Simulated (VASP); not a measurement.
# GaP (P6_3mc) in VASP: further runs

One crystal, GaP, is run at these levels: HSE06; tasks: single point.

All numbers are computed with VASP 6.6.1; they aren't measurements. Logs are shortened: lines on timing, memory, paths and dates and some standing lists are left out, and cuts for length are marked.

### Step 1. The crystal as given

Symmetry: P6_3mc, No. 186, hexagonal system. Conventional cell: a = 3.842 Å, b = 3.842 Å, c = 6.333 Å, α = 90.00°, β = 90.00°, γ = 120.00°. Ga (site symmetry 3m) has 4 P at 2.36 to 2.37 Å as nearest neighbours. P (site symmetry 3m) has 4 Ga at 2.36 to 2.37 Å as nearest neighbours.

Measurements of this composition are mostly on another form, of space group No. 216.

### Step 2. Single point, HSE06, non-collinear spin, zero start, spin-orbit coupling

POSCAR reads:

```
GaP
1.0
    3.8417188846      0.0000000000      0.0000000000
   -1.9208594423      3.3270261483      0.0000000000
    0.0000000000      0.0000000000      6.3329327300
Ga P
2 2
Direct
    0.3333333333      0.6666666667      0.0000544900
    0.6666666667      0.3333333333      0.5000544900
    0.3333333333      0.6666666667      0.3739455100
    0.6666666667      0.3333333333      0.8739455100
```

INCAR.step1 reads:

```
SYSTEM = GaP
PREC = Accurate ; ENCUT = 520
EDIFF = 1E-5 ; ISMEAR = 0
SIGMA = 0.02 ; LREAL = .False.
LASPH = .True. ; NELM = 80
ALGO = Normal ; ISIF = 2
LWAVE = .True. ; LCHARG = .False.
LNONCOLLINEAR = .True. ; MAGMOM = 0 0 0 0 0 0 0 0 0 0 0 0
LORBIT = 11 ; LSORBIT = .True.
GGA_COMPAT = .False. ; NBANDS = 50
GGA = PE
```

INCAR.step2 reads:

```
SYSTEM = GaP
PREC = Accurate ; ENCUT = 520
EDIFF = 1E-7 ; ISMEAR = 0
SIGMA = 0.02 ; LREAL = .False.
LASPH = .True. ; NELM = 80
ALGO = Normal ; ISIF = 2
LWAVE = .False. ; LCHARG = .False.
LNONCOLLINEAR = .True. ; MAGMOM = 0 0 0 0 0 0 0 0 0 0 0 0
LORBIT = 11 ; LSORBIT = .True.
GGA_COMPAT = .False. ; GGA = PE
LHFCALC = .True. ; HFSCREEN = 0.2
PRECFOCK = Fast ; NBANDS = 50
ISTART = 1
```

KPOINTS reads:

```
Automatic mesh
0
Gamma
  4 4 2
  0 0 0
```

Potentials or basis: VASP PAW PBE potentials, release 64 (Ga_d, P).

Run with:

```sh
$ cat potpaw_PBE.64/Ga_d/POTCAR potpaw_PBE.64/P/POTCAR > POTCAR
$ cp INCAR.step1 INCAR
$ mpirun -np 1 vasp_ncl > vasp.out
$ cp INCAR.step2 INCAR
$ mpirun -np 1 vasp_ncl > vasp.out
```

OUTCAR:

```text
SYSTEM = GaP
   PREC = Accurate
   ENCUT = 520
   EDIFF = 1E-7
   ISMEAR = 0
   LREAL = .False.
   LASPH = .True.
   NELM = 80
   ISIF = 2
   LNONCOLLINEAR = .True.
   LORBIT = 11
   LSORBIT = .True.
   GGA = PE
   LHFCALC = .True.
   HFSCREEN = 0.2
   PRECFOCK = Fast
   ISTART = 1

 ion  position               nearest neighbor table
   1  0.333  0.667  0.000-   4 2.36   4 2.36   4 2.36   3 2.37
   2  0.667  0.333  0.500-   3 2.36   3 2.36   3 2.36   4 2.37
   3  0.333  0.667  0.374-   2 2.36   2 2.36   2 2.36   1 2.37
   4  0.667  0.333  0.874-   1 2.36   1 2.36   1 2.36   2 2.37

  LATTYP: Found a hexagonal cell.
 ALAT       =     3.8417188846
 C/A-ratio  =     1.6484633364

  Lattice vectors:

 A1 = (   3.8417188846,   0.0000000000,   0.0000000000)
 A2 = (  -1.9208594423,   3.3270261483,   0.0000000000)
 A3 = (   0.0000000000,   0.0000000000,   6.3329327300)

Analysis of symmetry for initial positions (statically):
=====================================================================
 Subroutine PRICEL returns:
 Original cell was already a primitive cell.

 Routine SETGRP: Setting up the symmetry group for a
 hexagonal supercell.

 Subroutine GETGRP returns: Found 12 space group operations
 (whereof  6 operations were pure point group operations)
 out of a pool of 24 trial point group operations.

The static configuration has the point symmetry C_3v.
 The point group associated with its full space group is C_6v.

Analysis of symmetry for dynamics (positions and initial velocities):
=====================================================================
 Subroutine PRICEL returns:
 Original cell was already a primitive cell.

 Routine SETGRP: Setting up the symmetry group for a
 hexagonal supercell.

 Subroutine GETGRP returns: Found 12 space group operations
 (whereof  6 operations were pure point group operations)
 out of a pool of 24 trial point group operations.

The dynamic configuration has the point symmetry C_3v.
 The point group associated with its full space group is C_6v.

Analysis of structural, dynamic, and magnetic symmetry:
=====================================================================
 Subroutine PRICEL returns:
 Original cell was already a primitive cell.

 Routine SETGRP: Setting up the symmetry group for a
[... 578 lines left out ...]
  in kB       10.7045425     10.7045425     -0.1333284      0.0000000      0.0000000     -0.0000000
  external PRESSURE =       7.0919189 kB  Pullay stress =       0.0000000 kB

 VOLUME and BASIS-vectors are now :
 -----------------------------------------------------------------------------
  energy-cutoff  :      520.00
  volume of cell :       80.94
      direct lattice vectors                 reciprocal lattice vectors
     3.841718885  0.000000000  0.000000000     0.260300150  0.150284361  0.000000000
    -1.920859442  3.327026148  0.000000000     0.000000000  0.300568723  0.000000000
     0.000000000  0.000000000  6.332932730     0.000000000  0.000000000  0.157904725

 POSITION                                       TOTAL-FORCE (eV/Angst)
 -----------------------------------------------------------------------------------
     -0.00000      2.21802      0.00035        -0.000000      0.000000     -0.004292
      1.92086      1.10901      3.16681         0.000000     -0.000000     -0.004292
     -0.00000      2.21802      2.36817         0.000000      0.000000      0.004292
      1.92086      1.10901      5.53464        -0.000000     -0.000000      0.004292
 -----------------------------------------------------------------------------------
    total drift:                               -0.000000      0.000000     -0.000338

  FREE ENERGIE OF THE ION-ELECTRON SYSTEM (eV)
  ---------------------------------------------------
  free  energy   TOTEN  =       -21.5056060550 eV

  energy  without entropy=      -21.5056060550  energy(sigma->0) =      -21.50560605

 Spin-Orbit-Coupling matrix elements

 Ion:    1  E_soc:     -0.0105725
 l=   1
     0.0000000    -0.0009890    -0.0010113
    -0.0009890     0.0000000    -0.0009890
    -0.0010113    -0.0009890     0.0000000
 l=   2
     0.0000000    -0.0001522     0.0000000    -0.0001522    -0.0006170
    -0.0001522     0.0000000    -0.0004602    -0.0001505    -0.0001522
     0.0000000    -0.0004602     0.0000000    -0.0004602     0.0000000
    -0.0001522    -0.0001505    -0.0004602     0.0000000    -0.0001522
    -0.0006170    -0.0001522     0.0000000    -0.0001522     0.0000000
 l=   3
     0.0000000     0.0000000     0.0000000     0.0000000     0.0000000     0.0000000     0.0000000
     0.0000000     0.0000000     0.0000000     0.0000000     0.0000000     0.0000000     0.0000000
     0.0000000     0.0000000     0.0000000     0.0000000     0.0000000     0.0000000     0.0000000
     0.0000000     0.0000000     0.0000000     0.0000000     0.0000000     0.0000000     0.0000000
[... 49 lines left out ...]
 l=   2
     0.0000000     0.0000000     0.0000000     0.0000000     0.0000000
     0.0000000     0.0000000     0.0000000     0.0000000     0.0000000
     0.0000000     0.0000000     0.0000000     0.0000000     0.0000000
     0.0000000     0.0000000     0.0000000     0.0000000     0.0000000
     0.0000000     0.0000000     0.0000000     0.0000000     0.0000000
 l=   3
     0.0000000     0.0000000     0.0000000     0.0000000     0.0000000     0.0000000     0.0000000
     0.0000000     0.0000000     0.0000000     0.0000000     0.0000000     0.0000000     0.0000000
     0.0000000     0.0000000     0.0000000     0.0000000     0.0000000     0.0000000     0.0000000
     0.0000000     0.0000000     0.0000000     0.0000000     0.0000000     0.0000000     0.0000000
     0.0000000     0.0000000     0.0000000     0.0000000     0.0000000     0.0000000     0.0000000
     0.0000000     0.0000000     0.0000000     0.0000000     0.0000000     0.0000000     0.0000000
     0.0000000     0.0000000     0.0000000     0.0000000     0.0000000     0.0000000     0.0000000

 total charge

# of ion       s       p       d       tot
------------------------------------------
    1        0.819   0.852  10.030  11.702
    2        0.819   0.852  10.030  11.702
    3        1.008   1.558   0.000   2.566
    4        1.008   1.558   0.000   2.566
--------------------------------------------------
tot          3.654   4.821  20.060  28.535

 magnetization (x)

# of ion       s       p       d       tot
------------------------------------------
    1        0.000  -0.000  -0.000  -0.000
    2       -0.000  -0.000   0.000  -0.000
    3        0.000  -0.000   0.000  -0.000
    4       -0.000   0.000   0.000   0.000
--------------------------------------------------
tot         -0.000  -0.000  -0.000  -0.000

 magnetization (y)

# of ion       s       p       d       tot
------------------------------------------
    1        0.000   0.000  -0.000  -0.000
    2        0.000   0.000  -0.000  -0.000
    3        0.000  -0.000   0.000  -0.000
    4        0.000   0.000   0.000   0.000
--------------------------------------------------
tot          0.000  -0.000  -0.000  -0.000

 magnetization (z)

# of ion       s       p       d       tot
------------------------------------------
    1        0.000  -0.000   0.000   0.000
    2        0.000   0.000   0.000   0.000
    3       -0.000  -0.000   0.000  -0.000
    4       -0.000  -0.000   0.000  -0.000
--------------------------------------------------
tot          0.000  -0.000   0.000  -0.000
```

OSZICAR.step1:

```text
N       E                     dE             d eps       ncg     rms          rms(c)
DAV:   1     0.326572911927E+03    0.32657E+03   -0.15910E+04   892   0.215E+03
DAV:   2     0.375497958397E+02   -0.28902E+03   -0.27386E+03   824   0.591E+02
DAV:   3    -0.150888717203E+02   -0.52639E+02   -0.51152E+02   928   0.172E+02
DAV:   4    -0.185169218921E+02   -0.34281E+01   -0.33958E+01   998   0.436E+01
DAV:   5    -0.186472113307E+02   -0.13029E+00   -0.13011E+00  1150   0.812E+00    0.606E+00
DAV:   6    -0.181250722515E+02    0.52214E+00   -0.86077E-01  1190   0.138E+01    0.372E+00
DAV:   7    -0.180753061248E+02    0.49766E-01   -0.44678E-01   926   0.370E+00    0.156E+00
DAV:   8    -0.180781696797E+02   -0.28636E-02   -0.95771E-02  1056   0.438E+00    0.341E-01
DAV:   9    -0.180767610684E+02    0.14086E-02   -0.92128E-03   978   0.168E+00    0.151E-01
DAV:  10    -0.180770479030E+02   -0.28683E-03   -0.25629E-03  1176   0.628E-01    0.563E-02
DAV:  11    -0.180772031601E+02   -0.15526E-03   -0.86142E-04   916   0.375E-01    0.325E-02
DAV:  12    -0.180773072105E+02   -0.10405E-03   -0.18994E-04   880   0.145E-01    0.156E-02
DAV:  13    -0.180773058406E+02    0.13699E-05   -0.47433E-05   986   0.116E-01
   1 F= -.18077306E+02 E0= -.18077306E+02  d E =-.220765E-11  mag=     0.0000    -0.0000     0.0000
```

Wall time 19 min (1 thread of Intel Xeon 6975P-C (Granite Rapids), shared host); peak memory 0.5 GiB.

What came out:

```
Free energy                                           : -21.5056 eV
Pressure                                              : 0.7 GPa
Largest force                                         : 0.004 eV/Å
Net moment                                            : 0.00 μB per cell
Valence electrons inside the program's atomic spheres : Ga 11.70; P 2.57
```

Forces on the atoms (eV/Å):
```
Ga   0.000  0.000 -0.004
Ga   0.000  0.000 -0.004
P    0.000  0.000  0.004
P    0.000  0.000  0.004
```

Stress tensor (GPa, compression positive):
```
 1.07  0.00  0.00
 0.00  1.07  0.00
 0.00  0.00 -0.01
```

Moments on the atoms (μB; x, y, z):
```
Ga  0.00 0.00 0.00
Ga  0.00 0.00 0.00
P   0.00 0.00 0.00
P   0.00 0.00 0.00
```

Caveat: the k mesh is coarse (spacing up to 0.50 Å⁻¹), so the values aren't converged, least of all with exact exchange; the PAW data sets were made with another functional, which shifts forces and pressure a little.

### Step 3. Single point, HSE06

POSCAR is that of step 2.

INCAR.step1 reads:

```
SYSTEM = GaP
PREC = Accurate ; ENCUT = 520
EDIFF = 1E-5 ; ISMEAR = 0
SIGMA = 0.02 ; LREAL = .False.
LASPH = .True. ; NELM = 80
ALGO = Normal ; ISIF = 2
LWAVE = .True. ; LCHARG = .False.
NBANDS = 26 ; GGA = PE
```

INCAR.step2 reads:

```
SYSTEM = GaP
PREC = Accurate ; ENCUT = 520
EDIFF = 1E-7 ; ISMEAR = 0
SIGMA = 0.02 ; LREAL = .False.
LASPH = .True. ; NELM = 80
ALGO = Normal ; ISIF = 2
LWAVE = .False. ; LCHARG = .False.
GGA = PE ; LHFCALC = .True.
HFSCREEN = 0.2 ; PRECFOCK = Fast
NBANDS = 26 ; ISTART = 1
```

KPOINTS is that of step 2.

Potentials or basis: VASP PAW PBE potentials, release 64 (Ga_d, P).

Run with:

```sh
$ cat potpaw_PBE.64/Ga_d/POTCAR potpaw_PBE.64/P/POTCAR > POTCAR
$ cp INCAR.step1 INCAR
$ mpirun -np 1 vasp_std > vasp.out
$ cp INCAR.step2 INCAR
$ mpirun -np 1 vasp_std > vasp.out
```

Run time: 4 min. Hardware: 1 thread of Intel Xeon 6975P-C (Granite Rapids), shared host; peak memory 0.31 GiB.

It converged, with:

* Free energy: -21.4943 eV
* Pressure: 0.7 GPa
* Largest force: 0.004 eV/Å
* Band gap on the k mesh: 2.22 eV, direct

Forces on the atoms (eV/Å):
```
Ga   0.000  0.000 -0.004
Ga   0.000  0.000 -0.004
P    0.000  0.000  0.004
P    0.000  0.000  0.004
```

Stress tensor (GPa, compression positive):
```
1.08 0.00 0.00
0.00 1.08 0.00
0.00 0.00 0.00
```

Levels at points of the mesh, in eV from the valence-band top:
```csv
k point,band 16,band 17,band 18,band 19,band 20,band 21
"(0.00, 0.00, 0.00)",-0.17,0.00,0.00,2.22,2.85,4.53
"(0.50, 0.00, 0.00)",-3.01,-2.63,-1.32,2.26,3.80,4.59
"(0.00, 0.00, 0.50)",-0.77,-0.77,-0.77,3.05,3.05,5.35
"(0.50, 0.00, 0.50)",-2.34,-2.30,-2.30,2.47,2.47,3.83
```

Caveat: the k mesh is coarse (spacing up to 0.50 Å⁻¹), so the values aren't converged, least of all with exact exchange; the PAW data sets were made with another functional, which shifts forces and pressure a little. A k mesh can miss the band edges.
